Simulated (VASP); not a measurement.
# ScAl (Pm-3m) in VASP: single point with PBE

Aim: the single point of ScAl with PBE.

All numbers are computed with VASP 6.6.1; they aren't measurements. Logs are shortened: lines on timing, memory, paths and dates and some standing lists are left out, and cuts for length are marked.

### 1 The structure

Symmetry: Pm-3m, No. 221, cubic system. Conventional cell: a = 3.370 Å, b = 3.370 Å, c = 3.370 Å, α = 90.00°, β = 90.00°, γ = 90.00°. Around Sc (site symmetry m-3m) lie 8 Al at 2.92 Å. Al (site symmetry m-3m) has 8 Sc at 2.92 Å as nearest neighbours.

The cell comes from a database or a generator and needn't be the stable form of this composition.

### 2 Single point, PBE

Input file INCAR:

```
ALGO = Fast
EDIFF = 1E-6
ENCUT = 520
GGA = PE
ISIF = 2
ISMEAR = 0
LASPH = T
LCHARG = F
LREAL = F
LWAVE = F
NBANDS = 14
NELM = 100
PREC = Accurate
SIGMA = 0.15
```

Input file KPOINTS:

```
k-points
0
Gamma
  14 14 14
```

Input file POSCAR:

```
ScAl
1.0
    3.3703489700      0.0000000000      0.0000000000
    0.0000000000      3.3703489700      0.0000000000
    0.0000000000      0.0000000000      3.3703489700
Sc Al
1 1
Direct
    0.5000000000      0.5000000000      0.5000000000
    0.0000000000      0.0000000000      0.0000000000
```

Potentials or basis: VASP PAW PBE potentials, release 64 (Sc_sv, Al).

Launch:

```sh
$ cat potpaw_PBE.64/Sc_sv/POTCAR potpaw_PBE.64/Al/POTCAR > POTCAR
$ mpirun -np 1 vasp_std > vasp.out
```

OUTCAR:

```text
EDIFF = 1E-6
   ENCUT = 520
   GGA = PE
   ISIF = 2
   ISMEAR = 0
   LASPH = T
   LREAL = F
   NELM = 100
   PREC = Accurate

 ion  position               nearest neighbor table
   1  0.500  0.500  0.500-   2 2.92   2 2.92   2 2.92   2 2.92   2 2.92   2 2.92   2 2.92   2 2.92

   2  0.000  0.000  0.000-   1 2.92   1 2.92   1 2.92   1 2.92   1 2.92   1 2.92   1 2.92   1 2.92

  LATTYP: Found a simple cubic cell.
 ALAT       =     3.3703489700

  Lattice vectors:

 A1 = (   3.3703489700,   0.0000000000,   0.0000000000)
 A2 = (   0.0000000000,   3.3703489700,   0.0000000000)
 A3 = (   0.0000000000,   0.0000000000,   3.3703489700)

Analysis of symmetry for initial positions (statically):
=====================================================================
 Subroutine PRICEL returns:
 Original cell was already a primitive cell.

 Routine SETGRP: Setting up the symmetry group for a
 simple cubic supercell.

 Subroutine GETGRP returns: Found 48 space group operations
 (whereof 48 operations were pure point group operations)
 out of a pool of 48 trial point group operations.

The static configuration has the point symmetry O_h .

Analysis of symmetry for dynamics (positions and initial velocities):
=====================================================================
 Subroutine PRICEL returns:
 Original cell was already a primitive cell.

 Routine SETGRP: Setting up the symmetry group for a
 simple cubic supercell.

 Subroutine GETGRP returns: Found 48 space group operations
 (whereof 48 operations were pure point group operations)
 out of a pool of 48 trial point group operations.

The dynamic configuration has the point symmetry O_h .

 Subroutine INISYM returns: Found 48 space group operations
 (whereof 48 operations are pure point group operations),
 and found     1 'primitive' translations

----------------------------------------------------------------------------------------

                                     Primitive cell

  volume of cell :      38.2846

  direct lattice vectors                    reciprocal lattice vectors
     3.370348970  0.000000000  0.000000000     0.296705181  0.000000000  0.000000000
     0.000000000  3.370348970  0.000000000     0.000000000  0.296705181  0.000000000
     0.000000000  0.000000000  3.370348970     0.000000000  0.000000000  0.296705181

  length of vectors
     3.370348970  3.370348970  3.370348970     0.296705181  0.296705181  0.296705181

  position of ions in fractional coordinates (direct lattice)
     0.500000000  0.500000000  0.500000000
     0.000000000  0.000000000  0.000000000

  ion indices of the primitive-cell ions
   primitive index   ion index
                 1           1
                 2           2

----------------------------------------------------------------------------------------

 KPOINTS: k-points

Automatic generation of k-mesh.
 Grid dimensions read from file:
 generate k-points for:   14   14   14

 Generating k-lattice:

  Cartesian coordinates                     Fractional coordinates (reciprocal lattice)
     0.021193227  0.000000000  0.000000000     0.071428571  0.000000000  0.000000000
     0.000000000  0.021193227  0.000000000     0.000000000  0.071428571  0.000000000
     0.000000000  0.000000000  0.021193227     0.000000000  0.000000000  0.071428571

  Length of vectors
     0.021193227  0.021193227  0.021193227

  Shift w.r.t. Gamma in fractional coordinates (k-lattice)
     0.000000000  0.000000000  0.000000000

 Subroutine IBZKPT returns following result:
 ===========================================

 Found    120 irreducible k-points:

 Following reciprocal coordinates:
            Coordinates               Weight
  0.000000  0.000000  0.000000      1.000000
  0.071429  0.000000  0.000000      6.000000
  0.142857  0.000000  0.000000      6.000000
  0.214286  0.000000  0.000000      6.000000
  0.285714  0.000000  0.000000      6.000000
  0.357143  0.000000  0.000000      6.000000
[... 16 lines left out ...]
  0.285714  0.214286  0.000000     24.000000
  0.357143  0.214286  0.000000     24.000000
 [... further k-points ...]
   k-points           NKPTS =    120   k-points in BZ     NKDIM =    120   number of bands    NBANDS=     14
   number of dos      NEDOS =    301   number of ions     NIONS =      2
   total plane-waves  NPLWV =  21952
   dimension x,y,z NGX =    28 NGY =   28 NGZ =   28
   dimension x,y,z NGXF=    56 NGYF=   56 NGZF=   56
   ions per type =               1   1
   NGX,Y,Z   is equivalent  to a cutoff of  13.81, 13.81, 13.81 a.u.
   NGXF,Y,Z  is equivalent  to a cutoff of  27.62, 27.62, 27.62 a.u.
 SYSTEM =  unknown system
   PREC   = accura    normal or accurate (medium, high low for compatibility)
   ISTART =      0    job   : 0-new  1-cont  2-samecut
   ICHARG =      2    charge: 1-file 2-atom 10-const
   ISPIN  =      1    spin polarized calculation?
   LNONCOLLINEAR =      F non collinear calculations
   LSORBIT =      F    spin-orbit coupling
   LASPH  =      T    aspherical Exc in radial PAW
   ENCUT  =  520.0 eV  38.22 Ry    6.18 a.u.   6.27  6.27  6.27*2*pi/ulx,y,z
   NELM   =    100;   NELMIN=  2; NELMDL= -5     # of ELM steps
   EDIFF  = 0.1E-05   stopping-criterion for ELM
   LREAL  =      F    real-space projection
   EDIFFG = 0.1E-04   stopping-criterion for IOM
   NSW    =      0    number of steps for IOM
   IBRION =     -1    ionic relax: 0-MD 1-quasi-New 2-CG
   NFREE  =      0    steps in history (QN), initial steepest desc. (CG)
   ISIF   =      2    stress and relaxation
   ISYM   =      2    0-nonsym 1-usesym 2-fastsym
   POTIM  = 0.5000    time-step for ionic-motion
   TEBEG  =    0.0;   TEEND  =   0.0 temperature during run
   PSTRESS=    0.0 pullay stress
   NELECT =      14.0000    total number of electrons
   NUPDOWN=      -1.0000    fix difference up-down
   EMIN   =  10.00;   EMAX   =-10.00  energy-range for DOS
   EFERMI =   0.00;   METHOD = LEGACY
   ISMEAR =     0;   SIGMA  =   0.15  broadening in eV -4-tet -1-fermi 0-gaus
   EFERMI_NEDOS =   21; number of points for ismear=-14 and -15
   IALGO  =     68    algorithm
   IMIX   =      4    mixing-type and parameters
     AMIX     =   0.40;   BMIX     =  1.00
     AMIX_MAG =   1.60;   BMIX_MAG =  1.00
  volume/ion in A,a.u.               =      19.14       129.18
  Fermi-wavevector in a.u.,A,eV,Ry     =   1.170692  2.212287 18.647052  1.370520
  Thomas-Fermi vector in A             =   2.307147
   LORBIT       =      0    0 simple, 1 ext, 2 COOP (PROOUT), +10 PAW based schemes
   GGA     = PE    functional components
   LHFCALC =     F    Hartree Fock is set to
   AEXX    =    0.0000 exact exchange contribution
   IVDW    =     0    specifies the selected vdW correction
   LEPSILON=     F    determine dielectric tensor
   LRPA    =     F    only Hartree local field effects (RPA)
 non-spin polarized calculation
 RMM-DIIS sequential band-by-band and
 Gauss-broadening in eV      SIGMA  =   0.15
  energy-cutoff  :      520.00
  volume of cell :       38.28
 maximum number of plane-waves:      1064
 NGX is ok and might be reduce to    28
   NGX = 13   NGY = 13   NGZ = 13

 number of electron      14.0000002 magnetization

 Free energy of the ion-electron system (eV)
  ---------------------------------------------------
  ext. energy  EPLUGINS =         0.00000000
  ---------------------------------------------------
  free energy    TOTEN  =       -10.89217284 eV

  energy without entropy =      -10.88306508  energy(sigma->0) =      -10.88761896

 E-fermi :   6.0800     XC(G=0): -10.3107

 val. band max:        6.0780375261   @ k =   0.3571   0.0714   0.0000
 cond. band min:       6.0864955244   @ k =   0.5000   0.3571   0.0714
 fundamental gap:      0.0084579983
 Fermi energy:         6.0800183569

 k-point     1 :       0.0000    0.0000    0.0000
  band No.  band energies     occupation
      1     -43.3935      2.00000
      2     -21.9777      2.00000
      3     -21.9777      2.00000
      4     -21.9777      2.00000
      5      -2.4122      2.00000
      6       5.3954      2.00000
      7       5.3954      2.00000
      8       8.7690      0.00000
      9       8.7690      0.00000
     10       8.7690      0.00000
     11       9.7893      0.00000
     12       9.7893      0.00000
     13       9.7893      0.00000
     14      14.6309      0.00000

 k-point     2 :       0.0714    0.0000    0.0000
  band No.  band energies     occupation
      1     -43.3928      2.00000
      2     -21.9867      2.00000
      3     -21.9769      2.00000
      4     -21.9769      2.00000
      5      -2.3392      2.00000
      6       5.3228      2.00000
      7       5.4326      2.00000
      8       8.5141      0.00000
      9       8.5141      0.00000
     10       8.7798      0.00000
     11       9.5697      0.00000
     12      10.0932      0.00000
     13      10.0932      0.00000
     14      14.5066      0.00000

 k-point     3 :       0.1429    0.0000    0.0000
  band No.  band energies     occupation
      1     -43.3907      2.00000
      2     -22.0117      2.00000
      3     -21.9747      2.00000
      4     -21.9747      2.00000
      5      -2.1224      2.00000
      6       5.0533      2.00000
      7       5.5407      2.00000
      8       8.0782      0.00000
      9       8.0782      0.00000
     10       8.8104      0.00000
     11       9.1879      0.00000
     12      10.6795      0.00000
     13      10.6795      0.00000
     14      14.1450      0.00000
[... 324 lines left out ...]
 k-point    23 :       0.2857    0.2143    0.0000
  band No.  band energies     occupation
      1     -43.3790      2.00000
      2     -22.0788      2.00000
      3     -22.0351      2.00000
      4     -21.9618      2.00000
      5      -0.7303      2.00000
      6       4.1247      2.00000
      7       5.1123      2.00000
      8       6.8593      0.00000
      9       7.4674      0.00000
     10       8.2358      0.00000
     11       9.5596      0.00000
     12      10.6225      0.00000
     13      12.9313      0.00000
     14      13.5342      0.00000

 k-point    24 :       0.3571    0.2143    0.0000
  band No.  band energies     occupation
      1     -43.3761      2.00000
      2     -22.1133      2.00000
      3     -22.0312      2.00000
      4     -21.9586      2.00000
      5      -0.2018      2.00000
      6       3.3044      2.00000
      7       5.3787      2.00000
      8       6.7193      0.00000
      9       7.2800      0.00000
     10       8.2759      0.00000
     11       9.6095      0.00000
     12      11.0387      0.00000
     13      13.1276      0.00000
     14      13.4289      0.00000

 [... further k-points ...]

------------------------ aborting loop because EDIFF is reached ----------------------------------------

  FORCE on cell =-STRESS in cart. coord.  units (eV):
  Direction    XX          YY          ZZ          XY          YZ          ZX
  --------------------------------------------------------------------------------------
  -------------------------------------------------------------------------------------
  Total        0.1771428      0.1771428      0.1771428     -0.0000000      0.0000000     -0.0000000
  in kB        7.4132626      7.4132626      7.4132626     -0.0000000      0.0000000     -0.0000000
  external PRESSURE =       7.4132626 kB  Pullay stress =       0.0000000 kB

 VOLUME and BASIS-vectors are now :
 -----------------------------------------------------------------------------
  energy-cutoff  :      520.00
  volume of cell :       38.28
      direct lattice vectors                 reciprocal lattice vectors
     3.370348970  0.000000000  0.000000000     0.296705181  0.000000000  0.000000000
     0.000000000  3.370348970  0.000000000     0.000000000  0.296705181  0.000000000
     0.000000000  0.000000000  3.370348970     0.000000000  0.000000000  0.296705181

 POSITION                                       TOTAL-FORCE (eV/Angst)
 -----------------------------------------------------------------------------------
      1.68517      1.68517      1.68517         0.000000      0.000000      0.000000
      0.00000      0.00000      0.00000         0.000000      0.000000      0.000000
 -----------------------------------------------------------------------------------
    total drift:                                0.000000      0.000000      0.000000

  FREE ENERGIE OF THE ION-ELECTRON SYSTEM (eV)
  ---------------------------------------------------
  free  energy   TOTEN  =       -10.8921728359 eV

  energy  without entropy=      -10.8830650754  energy(sigma->0) =      -10.88761896
```

Wall time 83 s (1 thread of AMD EPYC 7R43 (Zen 3), shared host); peak memory 0.16 GiB.

Results:

* Free energy: -10.8922 eV
* Pressure: 0.7 GPa
* Band gap on the k mesh: none (metal or under the smearing width)
